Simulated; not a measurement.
# Structures of Ta2C: which is lowest?

Plane-wave DFT with scalar-relativistic PAW potentials, cutoff 420 eV, Γ-centred meshes chosen by cell and gap, Gaussian smearing with energies taken to zero width. Every cell was relaxed (cell and atoms) in a run of its own, within the symmetry of its start. Functional: PBE.

Relaxed structures (starts from databases or built by putting these elements on another compound's sites):
A. P-3m1, 3 atoms in the computed cell, a = 3.122 Å, c = 4.962 Å; sites (symmetry × multiplicity) Ta 3m. × 2, C -3m. × 1; start: database
B. I4/mcm, 6 atoms in the computed cell, a = 5.536 Å, c = 5.124 Å; sites (symmetry × multiplicity) Ta m.2m × 8, C 422 × 4; start: built
C. R-3m, 3 atoms in the computed cell, a = 3.122 Å, c = 14.996 Å; sites (symmetry × multiplicity) Ta 3m × 6, C -3m × 3; start: built

Question: Rank them by energy. Could pressure change the order?

Answer:
| structure | group | E − E(lowest) (meV/atom) | V (Å³/atom) | gap on mesh (eV) |
| --- | --- | --- | --- | --- |
| A | P-3m1 | 0.0 | 13.96 | 0.00 |
| C | R-3m | 146 | 14.07 | 0.00 |
| B | I4/mcm | 504 | 13.09 | 0.00 |

A is lowest, 146 meV/atom under C. B is denser by 0.87 Å³/atom, so pressure favours it: ΔE/ΔV, with ΔE in eV and 1 eV/Å³ = 160.2 GPa, gives about 92 GPa for equal enthalpy if both cells were rigid; at such pressures compression changes ΔV much, so this is a scale only. Other structures may lie lower than all of these, and vibrations aren't counted.

Spin-orbit coupling is left out, which matters for the bands of heavy elements.

Cost: 3 timed runs behind this (PBE cell relaxation; inputs of 3 to 6 atoms) needed 40 to 89 s of wall time each, on one thread of Arm Neoverse V1 or Intel Xeon 6975P-C (Granite Rapids). Launch command: `dft run input.yaml --threads 1 --pin off --max-ram 2560MiB --backend cpu --events-out ev --progress --plain --runs-dir out`. The hosts were shared, so the times are rough. The program was a development build.
